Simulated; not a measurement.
## LuBi: projected DOS by orbital

```xyz
2
Lattice="0.0000 3.1020 3.1020 3.1020 0.0000 3.1020 3.1020 3.1020 0.0000" Properties=species:S:1:pos:R:3 pbc="T T T"
Lu    3.1020    3.1020    3.1020
Bi    0.0000    0.0000    0.0000
```

Atom numbers follow the list: Lu1, Bi2.

Structure from Materials Project entry mp-568059 (possibly hypothetical), not relaxed further.

No spin–orbit coupling, which matters for the heavy atoms here.

These are results of DFT, LDA, all-electron LAPW, scalar-relativistic, not measurements.

The runs use a Γ-centred 9×9×9 k mesh, Fermi–Dirac smearing of 0.05 eV, basis error target 0.5 meV/atom, no spin polarisation.

States per eV for one atom of each kind, in 0.4 eV bins named by their centres, from the Fermi level, projected on a minimal set of Löwdin-orthogonalised atomic shells; orbitals are real harmonics on the Cartesian axes, equal curves share a column, and empty bins are left out, as is all above 6.0 eV, near the top of the computed bands.

Lu1 4f:

```
# E all fz3 fxz2=fyz2 fz(x2-y2) fxyz fx(x2-3y2)=fy(3x2-y2)
-10.7 0.01 0.00 0.00 0.00 0.00 0.00
-5.9 34.92 4.98 4.99 4.99 5.00 4.99
-4.3 0.01 0.00 0.00 0.00 0.00 0.00
-3.9 0.01 0.00 0.00 0.00 0.00 0.00
-3.5 0.01 0.00 0.00 0.00 0.00 0.00
-1.9 0.01 0.00 0.00 0.00 0.00 0.00
-1.5 0.01 0.00 0.00 0.00 0.00 0.00
```

Lu1 5d:

```
# E all dz2=dx2-y2 dxz=dyz=dxy
-11.1 0.04 0.02 0.00
-10.7 0.58 0.29 0.00
-10.3 0.04 0.02 0.00
-5.9 0.01 0.00 0.00
-4.7 0.06 0.00 0.02
-4.3 0.16 0.01 0.05
-3.9 0.28 0.03 0.07
-3.5 0.23 0.04 0.05
-3.1 0.07 0.01 0.02
-2.7 0.25 0.03 0.07
-2.3 0.46 0.09 0.10
-1.9 1.22 0.43 0.12
-1.5 0.90 0.30 0.10
-1.1 0.40 0.11 0.06
-0.7 0.19 0.04 0.03
-0.3 0.12 0.02 0.03
0.1 0.19 0.01 0.06
0.5 0.37 0.00 0.12
0.9 0.71 0.01 0.23
1.3 1.15 0.04 0.36
1.7 1.54 0.11 0.44
2.1 1.84 0.27 0.43
2.5 3.24 0.42 0.80
2.9 2.94 0.48 0.66
3.3 1.35 0.08 0.40
3.7 2.09 0.36 0.46
4.1 1.12 0.43 0.09
4.5 0.85 0.36 0.05
4.9 0.32 0.12 0.03
5.3 0.22 0.08 0.02
5.7 0.24 0.10 0.01
```

Bi2 6p:

```
# E all pz=px=py
-11.1 0.02 0.01
-10.7 0.04 0.01
-5.9 0.05 0.02
-4.7 0.14 0.05
-4.3 0.44 0.15
-3.9 0.86 0.29
-3.5 1.10 0.37
-3.1 0.26 0.09
-2.7 0.71 0.24
-2.3 1.05 0.35
-1.9 1.93 0.64
-1.5 1.52 0.51
-1.1 0.79 0.26
-0.7 0.29 0.10
-0.3 0.13 0.04
0.1 0.07 0.02
0.5 0.08 0.03
0.9 0.09 0.03
1.3 0.10 0.03
1.7 0.11 0.04
2.1 0.12 0.04
2.5 0.16 0.05
2.9 0.19 0.06
3.3 0.31 0.10
3.7 0.62 0.21
4.1 0.38 0.13
4.5 0.37 0.12
4.9 0.24 0.08
5.3 0.22 0.07
5.7 0.27 0.09
```

Lu1 6s:

```
# E all
-11.5 0.10
-11.1 0.15
-10.7 0.15
-5.9 0.01
-4.7 0.05
-4.3 0.15
-3.9 0.26
-3.5 0.20
-3.1 0.04
-2.7 0.05
-2.3 0.04
-1.9 0.05
-1.5 0.02
-1.1 0.01
0.1 0.01
0.5 0.02
0.9 0.05
1.3 0.14
1.7 0.34
2.1 0.54
2.5 0.55
2.9 0.12
3.3 0.02
3.7 0.08
4.1 0.05
4.5 0.08
4.9 0.12
5.3 0.13
5.7 0.12
```

Bi2 6s:

```
# E all
-11.5 0.19
-11.1 0.55
-10.7 2.93
-10.3 0.14
-4.3 0.02
-3.9 0.04
-3.5 0.04
-3.1 0.02
-2.7 0.02
-2.3 0.02
-1.9 0.01
-1.5 0.01
-1.1 0.01
0.9 0.01
1.3 0.02
1.7 0.05
2.1 0.08
2.5 0.09
2.9 0.06
3.3 0.01
3.7 0.10
4.1 0.18
4.5 0.16
4.9 0.05
5.3 0.03
5.7 0.02
```

Timing: the run behind this (2 atoms in its input) took 32 s of wall time on one thread of Arm Neoverse V2, with a peak memory of 0.39 GiB. The command was `dft run input.yaml --threads 1 --pin off --max-ram 2048MiB --backend cpu --events-out ev --progress --plain --runs-dir out`. The host was shared with other jobs. The program was a development build.
